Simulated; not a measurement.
# KCl with sulfur replacing Cl: gradients before and after relaxing the atoms

Start: a supercell of KCl (CsCl type, Pm-3m) built from a refined structure from the COD, with all atoms left at the host's positions.

Space group Fm-3m (No. 225); a = 14.5360 Å.

| site | Wyckoff | site symmetry | x | y | z |
| --- | --- | --- | --- | --- | --- |
| K1 | 32f | .3m | 0.3750 | 0.8750 | 0.8750 |
| K6 | 32f | .3m | 0.6250 | 0.1250 | 0.3750 |
| S | 4b | m-3m | 0.5000 | 0.0000 | 0.0000 |
| Cl18 | 24d | m.mm | 0.5000 | 0.2500 | 0.2500 |
| Cl21 | 8c | -43m | 0.7500 | 0.2500 | 0.2500 |
| Cl24 | 24e | 4m.m | 0.7500 | 0.5000 | 0.5000 |
| Cl28 | 4a | m-3m | 0.0000 | 0.5000 | 0.5000 |

One atom of each set is listed; the run and its k-mesh use a cell of 32 atoms with edges of 10.28, 10.28, 10.28 Å.

The numbers come from a DFT calculation (PBE, plane waves and PAW, scalar-relativistic, 420 eV cutoff, Γ-centred 2×2×2 k-points, Fermi–Dirac smearing 0.01 eV, cell charge -1).

The largest force at the start is 0.40 eV/Å. Relaxing the ions at fixed cell moves them by 0.103 Å at most (atom 24, Cl) and 0.063 Å rms.

```csv
site,moved (Å),first shell before,first shell after,V_zz before (10²¹ V/m²),η before
K1,0.087,"7 Cl at 3.15 Å, 1 S at 3.15 Å","1 S at 3.06 Å, 7 Cl at 3.18–3.23 Å; also 3 K at 3.53 Å",-1.48,0.00
K6,0.017,8 Cl at 3.15 Å,8 Cl at 3.09–3.16 Å,0.099,0.00
S,0.000,8 K at 3.15 Å,8 K at 3.06 Å,0.00,–
Cl18,0.000,8 K at 3.15 Å,8 K at 3.14–3.18 Å,-0.60,0.16
Cl24,0.103,8 K at 3.15 Å,8 K at 3.09–3.18 Å,-1.32,0.00
```

Q: How do the gradients change?

A: 

```csv
site,V_zz after,η after,change of V_zz
K1,-1.63,0.00,-0.15
K6,<0.005,–,-0.10
S,0.00,–,0.00
Cl18,0.16,0.13,+0.76
Cl24,-1.11,0.00,+0.21
```

The largest change of V_zz is on Cl18, from -0.60 to 0.16. In per cent, |V_zz| changes by +10 on K, -16 on Cl (all sites that start above 0.5, bar those whose gradient vanishes or changes sign or whose main axis turns by over 40°). V_zz changes sign on Cl18 (same axis). Other sites without a gradient aren't listed.

The defect repeats with the cell of 32 atoms, so it feels its images: sites between two images don't show the values beside a lone defect, and zeros or small values of η there can come from the images' arrangement. A uniform background compensates the cell's charge.
Before: The neighbours have not yet relaxed around the defect (largest force 0.40 eV/Å), so a real crystal will differ.
After: The relaxation keeps the site symmetry m-3m of the start, so the impurity can't leave its site; a start off the site could end lower.

Of two timed runs behind this (inputs of 32 atoms), the shorter took 39 s of wall time and the longer 87 s, on one thread of Arm Neoverse V1. Launch command: `dft run input.yaml --threads 1 --pin off --max-ram 3072MiB --backend cpu --events-out ev --progress --plain --runs-dir out`. The machines were shared, so the times are rough. The program was a development build.
